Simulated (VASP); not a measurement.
Write the native input for VASP 6.6.1 that does the following.

* Task: band structure
* Functional: PBE
* Potentials or basis: VASP PAW PBE potentials, release 64 (Ta_pv, P_h)
* Cutoff: 900 eV
* k mesh: 11 × 11 × 11
* Occupations: fermi-dirac, width 0.05 eV
* Spin: no spin polarisation
* Further INCAR settings: ALGO = Fast; EDIFF = 1e-06; NBANDS = 24

TaP:

```
CELL_PARAMETERS angstrom
-1.66250 1.66250 5.70070
1.66250 -1.66250 5.70070
1.66250 1.66250 -5.70070
ATOMIC_POSITIONS crystal
Ta 0.74958 0.74958 0.00000
Ta 0.49958 0.99958 0.50000
P 0.16642 0.16642 0.00000
P 0.91642 0.41642 0.50000
```

The cell is a database's computed one.

These files were run (other wordings do the same):

POSCAR

```
TaP
1.0
   -1.6624996000      1.6624996000      5.7006965200
    1.6624996000     -1.6624996000      5.7006965200
    1.6624996000      1.6624996000     -5.7006965200
Ta P
2 2
Direct
    0.7495844200      0.7495844200      0.0000000000
    0.4995844200      0.9995844200      0.5000000000
    0.1664175700      0.1664175700      0.0000000000
    0.9164175700      0.4164175700      0.5000000000
```

INCAR.step1

```
  ALGO = Fast
  EDIFF = 1E-6
  ENCUT = 900
  GGA = PE
  ISIF = 2
  ISMEAR = -1
  LASPH = True
  LCHARG = True
  LMAXMIX = 4
  LREAL = False
  LWAVE = False
  NBANDS = 24
  NELM = 60
  PREC = Accurate
  SIGMA = 0.05
```

KPOINTS.step1

```
k-points
0
Gamma
  11 11 11
```

INCAR.step2

```
  ALGO = Fast
  EDIFF = 1E-6
  ENCUT = 900
  GGA = PE
  ICHARG = 11
  ISIF = 2
  ISMEAR = 0
  LASPH = True
  LCHARG = False
  LMAXMIX = 4
  LREAL = False
  LWAVE = False
  NBANDS = 24
  NELM = 60
  PREC = Accurate
  SIGMA = 0.05
```

KPOINTS.step2

```
path GXYSGZS1NPY1Z,XP
20
line-mode
reciprocal
 0.0000000000  0.0000000000  0.0000000000  G
-0.5000000000  0.5000000000  0.0000000000  X

-0.5000000000  0.5000000000  0.0000000000  X
-0.5000000000  0.5000000000 -0.0425243085  Y

-0.5000000000  0.5000000000 -0.0425243085  Y
-0.2712621542  0.2712621542 -0.2712621542  S

-0.2712621542  0.2712621542 -0.2712621542  S
 0.0000000000  0.0000000000  0.0000000000  G

 0.0000000000  0.0000000000  0.0000000000  G
 0.5000000000  0.5000000000 -0.5000000000  Z

 0.5000000000  0.5000000000 -0.5000000000  Z
 0.2712621542  0.7287378458 -0.7287378458  S1

 0.2712621542  0.7287378458 -0.7287378458  S1
 0.0000000000  0.5000000000 -0.5000000000  N

 0.0000000000  0.5000000000 -0.5000000000  N
-0.2500000000  0.7500000000 -0.2500000000  P

-0.2500000000  0.7500000000 -0.2500000000  P
 0.0425243085  0.9574756915 -0.5000000000  Y1

 0.0425243085  0.9574756915 -0.5000000000  Y1
 0.5000000000  0.5000000000 -0.5000000000  Z

-0.5000000000  0.5000000000  0.0000000000  X
-0.2500000000  0.7500000000 -0.2500000000  P
```

Potentials or basis: VASP PAW PBE potentials, release 64 (Ta_pv, P_h).

The run is started by

```sh
$ cat potpaw_PBE.64/Ta_pv/POTCAR potpaw_PBE.64/P_h/POTCAR > POTCAR
$ cp INCAR.step1 INCAR
$ cp KPOINTS.step1 KPOINTS
$ mpirun -np 1 vasp_std > vasp.out
$ cp INCAR.step2 INCAR
$ cp KPOINTS.step2 KPOINTS
$ mpirun -np 1 vasp_std > vasp.out
```

Results of the run:

```yaml
Band_gap_along_the_path: none (metal or under the smearing width)
```

Caveat: the log is that of the step along the path at fixed density, whose energy, stress, charges and moments have no meaning; spin-orbit coupling is left out, which moves the levels of the heavy elements.

Run time: 17 min on 1 thread of Intel(R) Xeon(R) 6975P-C (Granite Rapids) (shared host), peak memory 0.95 GiB.
